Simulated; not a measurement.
# LiPt (P-6m2) as a metal

```
CELL_PARAMETERS angstrom
2.69939 0.00000 0.00000
-1.34969 2.33774 0.00000
0.00000 0.00000 4.13495
ATOMIC_POSITIONS crystal
Li 0.00000 0.00000 0.50000
Pt 0.66667 0.33333 0.00000
```

Conventional cell: a = 2.699 Å, b = 2.699 Å, c = 4.135 Å, α = 90.00°, β = 90.00°, γ = 120.00°. Around Li (atom 1) lie 6 Pt at 2.59 Å and 6 Li at 2.70 Å. Pt (atom 2) has 6 Li at 2.59 Å and 6 Pt at 2.70 Å as nearest neighbours.

Unless marked otherwise, the numbers come from LDA, all-electron LAPW, scalar-relativistic. k mesh 14×14×8, fine mesh 24×24×12, Fermi-Dirac smearing of 0.100 eV, basis error target 1 meV/atom. The cell was relaxed by PAW under this functional, which moved its volume by -4 % from the database entry's.

Levels and slopes are solved on a 24×24×12 mesh, and each state is taken as quadratic over its cell.

**Question.** What is the density of states at the Fermi level, and which bare Sommerfeld coefficient follows?

**Answer.** N(E_F) = 0.284 states/eV/atom (both spins), so γ = (π²/3) k_B² N(E_F) = 0.67 mJ/(mol-atom K²) without electron-phonon or spin-fluctuation enhancement.

**Question.** What Drude plasma energy and σ/τ do the band velocities give?

**Answer.** (ħω_p,α)² = (e²/ε₀VN_k) Σ_nkσ (∂E/∂k_α)² δ(E − E_F) gives ħω_p = (8.04, 8.04, 3.52) eV along x, y, z, and σ/τ = ε₀ω_p² = 13.2×10²⁰ Ω⁻¹m⁻¹s⁻¹ along x. Weighted by the density of states, the mean Fermi speed is 0.871×10⁶ m/s; the surface has an area of 15.5 Å⁻² for each spin direction.

**Question.** Which bands cross the Fermi level, and what do they carry?

**Answer.** 

```json
{"band": "1", "filled part": "0.99", "N (states/eV/cell)": "0.0695", "speed (10⁶ m/s)": "0.911", "5th to 95th percentile": "0.55 to 1.22", "area (Å⁻²)": "1.98", "filling": "nearly full"}
{"band": "2", "filled part": "0.46", "N (states/eV/cell)": "0.317", "speed (10⁶ m/s)": "1", "5th to 95th percentile": "0.59 to 1.22", "area (Å⁻²)": "9.93", "filling": "partly filled"}
{"band": "3", "filled part": "0.06", "N (states/eV/cell)": "0.182", "speed (10⁶ m/s)": "0.629", "5th to 95th percentile": "0.34 to 0.96", "area (Å⁻²)": "3.58", "filling": "nearly empty"}
```

**Question.** Map the plane k₃ = 1/2 of the mesh: how many bands lie under the Fermi level at each point, counted from the least on the plane?

**Answer.** k₁ runs to the right and k₂ upwards, each from −½ to ½ with 0 in the middle (the axes needn't be at right angles):
```
101111111111011111111111
111111111111111111111111
111222222222211111111111
111222222222221111111111
111222222222222111111111
111222233333222211111111
111222333333332221111111
111222333333333222111111
111222333333333322211111
111222333333333332221111
111222333333333333222111
001222233333333333222210
111122233333333333322211
111112223333333333322211
111111222333333333322211
111111122233333333322211
111111112223333333322211
111111111222233333222211
111111111122222222222211
111111111112222222222211
111111111111222222222211
111111111111111111111111
111111111111011111111110
011111111111011111111111
```

**Question.** On PAW files the program sums the optical response inside the mesh cells, interband lines and its own Drude term. Where does ε₁ rise through zero (a sharp plasmon if ε₂ is small there), and how much light is reflected?

**Answer.** 

```
Fine mesh                         : 24, 24, 12
Window top                        : 20 eV
Line width                        : 0.15 eV
Drude damping                     : 0.05 eV
ε₁ rises through zero at x        : 8.36, 10.55 eV
ε₂ there x                        : 3.12, 2.07
ε₁ rises through zero at z        : 1.02, 6.21, 7.61, 16.66 eV
ε₂ there z                        : 2.26, 3.09, 2.47, 1.74
Plasma energy (x, y, z)           : 8.175, 8.175, 3.514 eV
Reflectivity at 1 eV, x-polarised : 0.8878
Reflectivity at 2 eV, x-polarised : 0.7804
Reflectivity at 3 eV, x-polarised : 0.5748
```

The plasma energy here is the program's own sum at the run's smearing; it differs from the value above by up to 2 %, through mesh and smearing.

**Question.** What does PAW give for the same cell?

**Answer.** N(E_F) = 0.284 states/eV/atom and ħω_p,x = 8.04 eV.

Limits of these numbers: no spin-orbit coupling on heavy atoms; these sums move with the mesh, by several per cent and more for small sheets; frozen-core PAW files fitted under PBE, their cores solved anew for the functional of the run.

Timing: of two timed runs behind this (LDA band structure; inputs of 2 atoms), the shorter took 4.4 min of wall time and the longer 6.6 min, on one thread of Intel Xeon Platinum 8375C (Ice Lake). Launch command: `dft run input.yaml --threads 1 --pin off --max-ram 3072MiB --backend cpu --events-out ev --progress --plain --runs-dir out`. The hosts were shared with other jobs. The program was a development build.
